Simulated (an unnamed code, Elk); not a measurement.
# Deep levels in MgO

```xyz
2
Lattice="0.0000 2.1351 2.1351 2.1351 0.0000 2.1351 2.1351 2.1351 0.0000" Properties=species:S:1:pos:R:3 pbc="T T T"
Mg    0.0000    0.0000    0.0000
O     2.1351    2.1351    2.1351
```

Atoms are numbered in the order listed.

Conventional cell: a = 4.270 Å, b = 4.270 Å, c = 4.270 Å, α = 90.00°, β = 90.00°, γ = 90.00°. Mg (atom 1) is surrounded by 6 O at 2.14 Å. Around O (atom 2) lie 6 Mg at 2.14 Å.

The cell is a measured one (Crystallography Open Database entry 9006462); the temperature and pressure of the measurement aren't taken into account, and nothing was relaxed. It was measured hot, at 1305 K.

Level of theory: Elk 11.2.3 with local patches, DFT, PBE, all-electron APW+lo, Dirac cores, scalar-relativistic bands.

Sampling and basis: a Γ-centred 10×10×10 k mesh, Fermi–Dirac smearing of 0.0272 eV, R·Kmax = 8 on the mean sphere radius, lmax = 10, no spin polarisation; local orbitals for empty d or f shells were added to the species files; the unnamed code's LAPW agrees with Elk's plain run of this crystal within 0.15 eV in the gap (where the two part, Elk's levels and gaps are left out).

Levels are Kohn–Sham eigenvalues in eV below the valence-band top. Cores are solved by the Dirac equation on point nuclei, without Breit or QED terms; the bands are scalar-relativistic. These are initial-state values: measured binding energies are usually larger (except deep s levels of the heaviest atoms), while splittings and shifts carry over better.

Mg1 (sphere radius 2.03 bohr, 10.41 e inside): 1s 1252.06

(1) List the core levels of O2.

Answers

(1) 1s 503.24.

Wall time with 2 atoms in the input: unnamed code, 8.7 s on one thread (processor not recorded). Time covers all that its run computed. Some hosts were shared, and the unnamed code was a development build.
